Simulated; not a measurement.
# BaO: a single-point run

Wanted: a converged single-point run for BaO, and a check of what comes out. The structure is shown as the input types it.

Program: an electronic-structure code. Level of theory: DFT, LDA, all-electron LAPW, scalar-relativistic. These are calculated values, not measurements.

## 1. Starting point

Symmetry: Fm-3m, No. 225, cubic system. The conventional cell has a = 5.500 Å, b = 5.500 Å, c = 5.500 Å, α = 90.00°, β = 90.00°, γ = 90.00°. Ba (site symmetry m-3m) has 6 O at 2.75 Å in its first shell of neighbours. Around O (site symmetry m-3m) lie 6 Ba at 2.75 Å.

As a file:

```cif
data_structure
_symmetry_space_group_name_H-M 'P 1'
_symmetry_Int_Tables_number 1
_cell_length_a 3.8891
_cell_length_b 3.8891
_cell_length_c 3.8891
_cell_angle_alpha 60.000
_cell_angle_beta 60.000
_cell_angle_gamma 60.000
_cell_volume 41.59
loop_
_atom_site_label
_atom_site_type_symbol
_atom_site_fract_x
_atom_site_fract_y
_atom_site_fract_z
_atom_site_occupancy
Ba1 Ba 0.00000 0.00000 0.00000 1
O1 O 0.50000 0.50000 0.50000 1
```

## 2. Running it

The input, input.yaml:

```yaml
crystal:
  lattice:
    - [0.0, 2.75, 2.75]
    - [2.75, 0.0, 2.75]
    - [2.75, 2.75, 0.0]
  atoms:
    - { symbol: Ba, position: [0.0, 0.0, 0.0] }
    - { symbol: O, position: [0.5, 0.5, 0.5] }
kpoints:
  mp_grid: { grid: [8, 8, 8] }
  band_path:
    path:
      - [0.0, 0.0, 0.0]
      - [0.5, 0.0, 0.5]
      - [0.625, 0.25, 0.625]
      - [0.375, 0.375, 0.75]
      - [0.0, 0.0, 0.0]
      - [0.5, 0.5, 0.5]
      - [0.5, 0.25, 0.75]
      - [0.5, 0.0, 0.5]
    npoints: 5
scf:
  occupations: { method: fermi_dirac, width: 0.02 }
  mixing: { algorithm: anderson, beta: 0.005, ndim: 1 }
  max_iter: 60
hamiltonian:
  xc: lda
  pseudopotentials: { kind: all_electron, lapw: { basis_error: 0.0005 } }
output:
  forces: true
  stress: true
  eigenvalues: true
```

Launch:

```console
$ dft run input.yaml --threads 1 --pin off --max-ram 2048MiB --backend cpu --events-out ev --progress --plain --runs-dir out
```

**Question.** How will this run end, and is anything wrong with its input?

The program finished normally. That alone doesn't make the input a sound one.

The suspect setting: scf.mixing.algorithm is anderson; scf.mixing.beta is 0.005; scf.mixing.ndim is 1. What could go wrong: mixing too weak. The residual crept for many cycles and then fell at once, which so weak a step can't do by itself: the program changed its mixing. Several mixing settings were changed at once, so this run can't tell how much each is to blame.

To check: delete scf.mixing.algorithm, scf.mixing.beta and scf.mixing.ndim (the default then holds).

Run times: of two timed runs behind this (inputs of 2 atoms), the shorter needed 10 s of wall time and the longer 32 s, on one thread of Arm Neoverse V1. The hosts were shared with other jobs. The program was a development build.
